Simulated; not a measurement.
CaBr₂: ab initio molecular dynamics

All numbers below come from DFT PBE, scalar-relativistic, plane waves, PAW. Cutoff 420 eV, shifted (0.5, 0.5, 0.0 steps) 2×2×1 k-points, Fermi–Dirac smearing of 0.039 eV. The mesh is coarse. No spin polarisation.

18 atoms, starting at 1.01 times the perfect crystal's volume (space group Pnnm, the cell as given, not relaxed at this level); Nosé–Hoover thermostat at 450 K, fixed cell; 28 steps of 12 fs. The run is short and not equilibrated. The time step is too long for these atoms, so the motion is inaccurate.

First frame:

```xyz
18
Lattice="6.6059 0.0000 -4.3564 0.0000 6.8938 -4.3564 6.6059 6.8938 4.3564" Properties=species:S:1:pos:R:3 pbc="T T T"
Ca    0.0000    0.0000    0.0000
Ca    6.6059    6.8938   -4.3564
Ca    6.6059    6.8938    0.0000
Ca    3.3029    3.4469    2.1782
Ca    9.9088   10.3407   -2.1782
Ca    3.3029    3.4469   -2.1782
Br    1.8166    2.2405    0.0000
Br    8.4225    9.1343   -4.3564
Br    8.4225    9.1343    0.0000
Br    4.7893    4.6533    0.0000
Br   11.3951   11.5472   -4.3564
Br    4.7893    4.6533   -4.3564
Br    5.1196    8.1002   -2.1782
Br   11.7254    8.1002   -2.1782
Br    5.1196    1.2064   -2.1782
Br    8.0922    5.6874   -2.1782
Br    8.0922   12.5812   -2.1782
Br    1.4863    5.6874   -2.1782
```

* Mean temperature over the second half: 388 K
* Mean pressure over the second half (kinetic part included): 1.0 GPa
* Mean potential energy above the perfect crystal (as given, at volume ratio 1; besides heat the difference comes from the crystal's own forces of up to 0.07 eV/Å and pressure of 1.3 GPa; its own run had another smearing, without effect beside its gap): 44 meV/atom
* Drift of the conserved energy over the run: 1.4 meV/atom
* Mean-square drift of Br from first to last step (mean shift of all atoms removed): 0.10 Å²
* Mean-square drift of Ca from first to last step (mean shift of all atoms removed): 0.05 Å²

Pair distribution functions g(r), second half of the run, up to half the cell's height:

```
r (Å) Br-Ca
 2.55    0.0
 2.65    0.6
 2.75    4.6
 2.85    7.8
 2.95    8.6
 3.05    4.0
 3.15    1.4
 3.25    0.5
 3.35    0.2
 3.45    0.0
 3.55    0.0
```

Along the run (potential energy from its first value; pressure with the kinetic part):

```tsv
t (fs)	T (K)	ΔE_pot (meV/atom)	P (GPa)
0.0	450	0.0	1.1
12.0	406	5.6	1.2
24.0	304	18.8	1.3
36.0	206	31.6	1.4
48.0	168	36.9	1.4
60.0	199	33.9	1.3
72.0	262	27.6	1.2
84.0	306	24.9	1.1
96.0	297	29.0	1.0
108.0	245	38.5	1.1
120.0	192	47.4	1.2
132.0	188	49.5	1.2
144.0	244	44.0	1.1
156.0	322	36.1	1.0
168.0	369	32.3	0.9
180.0	356	35.9	0.8
192.0	296	45.4	0.8
204.0	234	54.9	0.9
216.0	222	58.0	0.9
228.0	283	52.3	0.9
240.0	384	42.2	0.9
252.0	454	36.6	1.0
264.0	447	41.0	1.1
276.0	390	51.4	1.2
288.0	367	57.0	1.3
300.0	423	52.3	1.3
312.0	512	43.6	1.2
324.0	557	40.8	1.1
336.0	533	46.5	1.2
```

Wall time of the runs with 18 atoms in the input: PBE single point, 4.2 s; PBE dynamics run, 96 s. They ran on 4 threads (processor not recorded). Launch command: `dft run input.yaml --threads 4 --pin off --max-ram 5120MiB --backend cpu --events-out ev --progress --plain --runs-dir out`. The times give a sense of scale, and aren't a controlled comparison. The program was a development build.
